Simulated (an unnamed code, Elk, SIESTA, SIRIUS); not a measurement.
**LaP: 4 runs at one level of theory**

```
La P
1.0
     0.00000    3.01250    3.01250
     3.01250    0.00000    3.01250
     3.01250    3.01250    0.00000
La P
1 1
Cartesian
  0.0000 0.0000 0.0000
  3.0125 3.0125 3.0125
```

Alike in all runs: task equation of state; functional PBEsol; k mesh 8 × 8 × 8; occupations fermi-dirac, width 0.05 eV; no spin polarisation; no spin-orbit coupling.

```tsv
program and potentials	plane-wave cutoff (eV)	notes	equilibrium volume (Å³/atom)	bulk modulus (GPa)
SIESTA, files PseudoDojo sr-pbesol-0.4.1-standard, DZP (energy shift 0.003 Ry; two zetas on semicore shells)	-	atomic basis	27.18	77.3
Elk, all-electron APW+lo, large basis	-	-	26.72	76.9
unnamed code, all-electron LAPW, scalar-relativistic	-	-	26.72	76.9
SIRIUS, all-electron FP-LAPW, apw+lo standard	-	-	26.72	76.9
```

The equilibrium volume spans 26.72 (unnamed code, all-electron LAPW, scalar-relativistic) to 27.18 Å³/atom (SIESTA, files PseudoDojo sr-pbesol-0.4.1-standard, DZP (energy shift 0.003 Ry; two zetas on semicore shells)), with all-electron results at 26.72. The bulk modulus spans 76.9 (unnamed code, all-electron LAPW, scalar-relativistic) to 77.3 GPa (SIESTA, files PseudoDojo sr-pbesol-0.4.1-standard, DZP (energy shift 0.003 Ry; two zetas on semicore shells)), with all-electron results at 76.9. Rows in atomic bases carry the error of their basis and grid, which can be large.

Differences between rows come from potentials, basis sets and numerical settings, since the functional is the same but for its coding. Runs on potential files found faulty are left out.

Wall times with 2 atoms in the input: PBEsol equation of state in the unnamed code, 18 s on 2 threads. Each time covers all that its run computed. The hosts were shared, and the unnamed code was a development build.
